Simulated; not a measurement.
## Bands of YTe

```
Y Te
1.0
     0.00000    3.08034    3.08034
     3.08034    0.00000    3.08034
     3.08034    3.08034    0.00000
Y Te
1 1
Cartesian
  0.0000 0.0000 0.0000
  3.0803 3.0803 3.0803
```

Atom numbers follow the list: Y1, Te2.

Conventional cell: a = 6.161 Å, b = 6.161 Å, c = 6.161 Å, α = 90.00°, β = 90.00°, γ = 90.00°. Y (atom 1) is surrounded by 6 Te at 3.08 Å. Te (atom 2) has 6 Y at 3.08 Å as nearest neighbours.

The cell is the one relaxed in the Materials Project (mp-1708), not relaxed further here; entries there can be hypothetical.

Spin polarisation is left out, and whether a magnetic state lies lower isn't shown here.

Theory: DFT, PBEsol, all-electron LAPW, Dirac equation with spin-orbit coupling.

The runs use a Γ-centred 9×9×9 k mesh, Fermi–Dirac smearing of 0.08 eV, basis error target 1 meV/atom, no spin polarisation.

Points in fractions of the reciprocal vectors of this cell: Γ (0, 0, 0), X (0.5, 0, 0.5), U (0.625, 0.25, 0.625), K (0.375, 0.375, 0.75), L (0.5, 0.5, 0.5), W (0.5, 0.25, 0.75). The path joins them by straight lines in the order Γ–X–U–K–Γ–L–W–X; legs that retrace an earlier one aren't tabulated. Energies are in eV from the Fermi level.

Question: Metal or insulator at this level of theory?

Answer: No gap opens: metallic or semimetallic.

Question: Tabulate bands 48 to 55, counted from the lowest band of the run, along the path.

Answer: 
```csv
k (1/Å),point,band 48,band 49,band 50,band 51,band 52,band 53,band 54,band 55
0.00,Γ,-1.92,-1.92,-1.92,-0.27,-0.27,-0.27,-0.27,-0.22
0.20,,-2.62,-2.23,-2.23,-0.47,-0.47,0.21,0.21,0.31
0.41,,-3.14,-2.66,-2.66,-0.95,-0.95,0.60,0.60,1.17
0.61,,-3.44,-2.93,-2.93,-1.42,-1.42,0.87,0.87,1.67
0.82,,-3.57,-3.04,-3.04,-1.74,-1.74,1.11,1.11,1.72
1.02,X,-3.60,-3.07,-3.07,-1.85,-1.85,1.22,1.22,1.33
1.09,,-3.67,-3.15,-3.15,-1.75,-1.75,1.27,1.27,1.40
1.16,,-3.88,-3.31,-3.31,-1.50,-1.50,1.45,1.45,1.58
1.24,,-4.18,-3.46,-3.46,-1.19,-1.19,1.72,1.72,1.82
1.31,,-4.50,-3.60,-3.60,-0.85,-0.85,1.97,1.97,2.08
1.38,U,-4.72,-3.73,-3.73,-0.48,-0.48,1.97,1.97,2.05
1.51,,-4.69,-3.87,-3.87,-0.14,-0.14,1.64,1.64,1.95
1.63,,-4.58,-4.06,-4.06,0.42,0.42,1.06,1.06,1.87
1.76,,-4.58,-4.06,-4.06,0.42,0.42,1.06,1.06,1.87
1.88,,-4.69,-3.87,-3.87,-0.14,-0.14,1.64,1.64,1.95
2.01,K,-4.72,-3.73,-3.73,-0.48,-0.48,1.97,1.97,2.05
2.22,,-4.53,-3.95,-3.95,0.82,0.82,1.38,1.38,1.75
2.44,,-4.11,-3.76,-3.76,0.75,0.75,1.16,1.16,1.31
2.65,,-3.57,-3.15,-3.15,0.21,0.21,0.51,0.51,0.82
2.87,,-2.73,-2.40,-2.40,-0.13,-0.13,-0.01,-0.01,0.15
3.09,Γ,-1.92,-1.92,-1.92,-0.27,-0.27,-0.27,-0.27,-0.22
3.26,,-2.53,-2.30,-2.30,-0.12,-0.12,-0.10,-0.10,-0.05
3.44,,-3.30,-2.94,-2.94,0.07,0.07,0.27,0.27,0.29
3.62,,-3.85,-3.46,-3.46,0.35,0.35,0.81,0.81,0.81
3.79,,-4.17,-3.79,-3.79,0.86,0.86,1.40,1.40,1.40
3.97,L,-4.29,-3.91,-3.91,1.50,1.50,1.69,1.69,1.72
4.11,,-4.30,-3.92,-3.92,1.21,1.21,1.59,1.59,1.81
4.26,,-4.38,-3.94,-3.94,0.97,0.97,1.18,1.18,1.92
4.40,,-4.49,-3.99,-3.99,0.79,0.79,0.86,0.86,2.03
4.55,,-4.56,-4.15,-4.15,0.67,0.67,0.80,0.80,1.73
4.69,W,-4.48,-4.37,-4.37,0.70,0.70,0.83,0.83,1.38
4.79,,-4.47,-4.22,-4.22,0.10,0.10,1.35,1.35,1.40
4.90,,-4.29,-3.94,-3.94,-0.56,-0.56,1.34,1.34,1.88
5.00,,-4.01,-3.59,-3.59,-1.16,-1.16,1.30,1.30,2.05
5.10,,-3.73,-3.24,-3.24,-1.64,-1.64,1.26,1.26,1.53
5.20,X,-3.60,-3.07,-3.07,-1.85,-1.85,1.22,1.22,1.33
```

Time and hardware: the run behind this (2 atoms in its input) took 55 s (wall time) on one thread (processor not recorded). The program was a development build.
